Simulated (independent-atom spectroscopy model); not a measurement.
## Bi₃PbWClO₈: calculated X-ray and electron spectroscopy data

Density 8.691 g/cm³ (from a DFT-relaxed cell); formula mass 1180 g/mol; mass fractions Bi 53.1 %, Pb 17.5 %, W 15.6 %, Cl 3.0 %, O 10.8 %.

**X-ray fluorescence.** Simulated primary fluorescence of a thick homogeneous sample (Sherman equation, xraylib cascade cross sections); no secondary enhancement or detector response. Only a fixed set of main lines is modelled (Kα, Kβ; from Sc Lℓ, Lη, Lα, Lβ1-4,6,15, Lγ1-3; from Gd Mα and Mβ, which are rough), and Siegbahn partners within 80 eV are merged at their weighted mean. Lines under 1 keV or 0.3 % are left out.

Conditions: 15 keV photons, incidence 30°, take-off 60° from the surface.

```
energy (keV)  assignment  relative intensity  depth (μm)
       1.773     W Mα1,2                0.59        0.59
       2.347    Pb Mα1,2                0.93        0.72
       2.422    Bi Mα1,2                 3.3        0.77
       2.444       Pb Mβ                0.37        0.79
       2.525       Bi Mβ                 1.2        0.75
       7.387        W Lℓ                0.68         2.4
       8.391     W Lα1,2                17.3         2.8
       8.724        W Lη                0.32         3.0
       9.184       Pb Lℓ                 1.6         3.1
       9.419       Bi Lℓ                 5.6         3.2
       9.525       W Lβ4                 1.5         3.3
       9.672       W Lβ1                13.5         3.3
       9.819       W Lβ3                 1.9         3.4
       9.960    W Lβ2,15                 3.7         3.4
      10.450      Pb Lα2                 3.4         3.3
      10.551      Pb Lα1                30.0         3.3
      10.731      Bi Lα2                11.3         3.4
      10.839      Bi Lα1               100.0         3.4
      11.285       W Lγ1                 2.7         3.6
      11.646     W Lγ2,3                0.92         3.6
      12.142      Pb Lβ6                0.47         3.6
      12.480      Bi Lβ6                 1.6         3.7
      12.620   Pb Lβ2,15                 7.2         3.7
      12.976   Bi Lβ2,15                24.0         3.8
```

The depth is the 1/e sampling depth of each line in this geometry.

**Photoelectron survey.** Peak areas are calculated for a homogeneous solid (computed cross sections, dipole angular factors, TPP-2M paths, tabulated binding energies of the elements, no chemical shifts). The TPP-2M gap parameter is set to 0, which shortens the paths if the solid is an insulator. Listed are full shells bound by more than 14 eV, with kinetic energy above 150 eV and area above 1 % of the strongest (a doublet is listed only if both partners pass the cuts on binding and kinetic energy, and then whole if its stronger partner passes 1 %); Auger lines and the 2s levels of N, O and F are left out, and shallow levels are bands in real solids.

Conditions: photon energy 1486.7 eV, 60° between source and analyser.

Peaks as binding energy (eV) (assignment, relative intensity): 18.1 (Pb 5d5/2, 4.2), 20.7 (Pb 5d3/2, 2.9), 23.8 (Bi 5d5/2, 14.0), 26.9 (Bi 5d3/2, 9.8), 31.4 (W 4f7/2, 14.1), 33.6 (W 4f5/2, 11.1), 36.8 (W 5p3/2, 2.2), 45.3 (W 5p1/2, 0.98), 75.6 (W 5s, 1.0), 83.3 (Pb 5p3/2, 3.5), 92.6 (Bi 5p3/2, 11.0), 106.4 (Pb 5p1/2, 1.4), 119.0 (Bi 5p1/2, 4.2), 136.9 (Pb 4f7/2, 30.9), 141.7 (Pb 4f5/2, 24.2), 147.0 (Pb 5s, 1.4), 157.0 (Bi 4f7/2, 100.0), 159.3 (Bi 5s, 4.3), 162.3 (Bi 4f5/2, 78.3), 200.0 (Cl 2p3/2, 3.6), 202.0 (Cl 2p1/2, 1.8), 243.5 (W 4d5/2, 22.5), 255.9 (W 4d3/2, 15.4), 270.0 (Cl 2s, 4.1), 412.2 (Pb 4d5/2, 27.2), 423.6 (W 4p3/2, 11.0), 434.3 (Pb 4d3/2, 18.1), 440.1 (Bi 4d5/2, 82.5), 464.0 (Bi 4d3/2, 54.6), 490.4 (W 4p1/2, 4.2), 532.0 (O 1s, 46.6), 594.1 (W 4s, 3.5), 643.5 (Pb 4p3/2, 11.3), 678.8 (Bi 4p3/2, 33.5), 761.9 (Pb 4p1/2, 3.4), 805.2 (Bi 4p1/2, 9.5), 891.8 (Pb 4s, 2.8), 939.0 (Bi 4s, 8.0).
